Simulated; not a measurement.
An input (plane waves, PAW) for EuZnGe that has something wrong with it:

```yaml
crystal:
  lattice:
    - [4.330457522503, 2.886762168364e-11, 0.0]
    - [-2.165228761277, 3.750286224483, 0.0]
    - [0.0, 0.0, 8.4598861578]
  atoms:
    - { symbol: Eu, position: [0.0, 0.0, 0.5], spin: 7.0 }
    - { symbol: Eu, position: [0.0, 0.0, 0.0], spin: 7.0 }
    - { symbol: Ge, position: [0.6666666666667, 0.3333333333333, 0.25] }
    - { symbol: Ge, position: [0.3333333333333, 0.6666666666667, 0.75] }
    - { symbol: Zn, position: [0.6666666666667, 0.3333333333333, 0.75] }
    - { symbol: Zn, position: [0.3333333333333, 0.6666666666667, 0.25] }
basis:
  ecutwfc: 420
  ecutrho_ratio: 4
kpoints:
  mp_grid: { grid: [8, 8, 4] }
hamiltonian:
  xc: pbe
  hubbard: { sites: [{ species: Ge, l: g, u_eff: 30.0 }] }
scf:
  occupations: { method: gaussian, width: 0.05 }
  max_iter: 80
output:
  forces: true
  stress: true
magnetization:
  spin_polarized: true
```

Launched as:
```sh
dft run input.yaml --threads 4 --pin off --max-ram 7168MiB --backend cpu --events-out ev --progress --plain --runs-dir out
```

Q: What is wrong with it?

A: A U on a shell that isn't there. Against the sound input: hamiltonian.hubbard: {"sites": [{"species": "Ge", "l": "g", "u_eff": 30.0}]} (the cap on iterations is only a precaution).

What the program printed:

```
Error: YAML parse error: error: line 20 column 12: hamiltonian.hubbard: unknown variant `g`, expected one of `s`, `p`, `d`, `f`
  --> <input>:20:12
   |
```

The input was refused before any iteration. Cost: 0.02 s on 4 threads of Arm Neoverse V2, on a shared host, peak memory 0.022 GiB. The run before the change (PBE, 420 eV, 8×8×4 mesh) gave:

| run | P (GPa) | gap on the mesh (eV) | cell moment (μB) | largest force component (eV/Å) |
| --- | --- | --- | --- | --- |
| sound | 0.0 | metal | 14.04 | 0.000 |

The two runs also differ in their start: the sound one had the moments 7.45, 7.45, 0.00, 0.00, 0.00, 0.00 μB typed, and went on from the state of an earlier run.

The chain of runs began from a structure of the Materials Project database, expanded in volume; all values here are this work's own. Such entries can be computed or ordered models and not known phases.

Of that run: Without a U the 4f levels of Eu lie too near the Fermi level, so their share of the states there, and what hangs on it, is overstated. The run wasn't fully tested for a lower electronic state.
